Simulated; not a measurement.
Set up this calculation, as the native input.

```yaml
Task: single point
Functional: PBE
Potentials_or_basis: built-in PAW
Cutoff: "420 eV (not typed: the program's choice for these potentials)"
k_mesh: 4 × 4 × 7
Occupations: gaussian, width 0.015 eV
Spin: no spin polarisation
```

WO3:

```xyz
12
Lattice="7.2980 0.0000 0.0000 -3.6490 6.3203 0.0000 0.0000 0.0000 3.8990" Properties=species:S:1:pos:R:3 pbc="T T T"
W    -1.8245    3.1601    0.0000
W     1.8245    3.1601    0.0000
W     3.6490    0.0000    0.0000
O     2.3208    1.3399    0.0000
O    -1.3282    4.9804    0.0000
O     3.6490    3.6405    0.0000
O     1.3282    4.9804    0.0000
O     4.9772    1.3399    0.0000
O     0.0000    2.6798    0.0000
O    -1.8245    3.1601    1.9495
O     1.8245    3.1601    1.9495
O     3.6490    0.0000    1.9495
```

One way to write it, as run:

input.yaml

```yaml
crystal:
  lattice:
    - [7.298, 0.0, 0.0]
    - [-3.649, 6.3202533968, 0.0]
    - [0.0, 0.0, 3.899]
  atoms:
    - { symbol: W, position: [0.0, 0.5, 0.0] }
    - { symbol: W, position: [0.5, 0.5, 0.0] }
    - { symbol: W, position: [0.5, 0.0, 0.0] }
    - { symbol: O, position: [0.424, 0.212, 0.0] }
    - { symbol: O, position: [0.212, 0.788, 0.0] }
    - { symbol: O, position: [0.788, 0.576, 0.0] }
    - { symbol: O, position: [0.576, 0.788, 0.0] }
    - { symbol: O, position: [0.788, 0.212, 0.0] }
    - { symbol: O, position: [0.212, 0.424, 0.0] }
    - { symbol: O, position: [0.0, 0.5, 0.5] }
    - { symbol: O, position: [0.5, 0.5, 0.5] }
    - { symbol: O, position: [0.5, 0.0, 0.5] }
hamiltonian:
  xc: pbe
  pseudopotentials: { kind: paw }
kpoints:
  mp_grid: { grid: [4, 4, 7] }
scf:
  occupations: { method: gaussian, width: 0.015 }
output:
  forces: true
  stress: true
  eigenvalues: true
```

Potentials or basis: built-in PAW.

Command:

```sh
$ dft run input.yaml --threads 4 --pin off --max-ram 11264MiB --backend cpu --events-out ev --progress --plain --runs-dir out
```

Results of the run:

```yaml
Pressure: 3.3 GPa
Largest_force: 0.078 eV/Å
Band_gap_on_the_k_mesh: 0.68 eV, indirect (least direct gap 1.51 eV)
```

Caveat: odd divisions of the mesh miss points on the zone boundary, where band edges often lie, so the gap on the mesh can be too wide; the pressure holds a Pulay correction of +0.6 GPa for the finite cutoff; spin-orbit coupling is left out, which moves the levels of the heavy elements.

Wall time 2.5 s on 4 threads of Arm Neoverse V2 (shared host), peak memory 0.6 GiB.
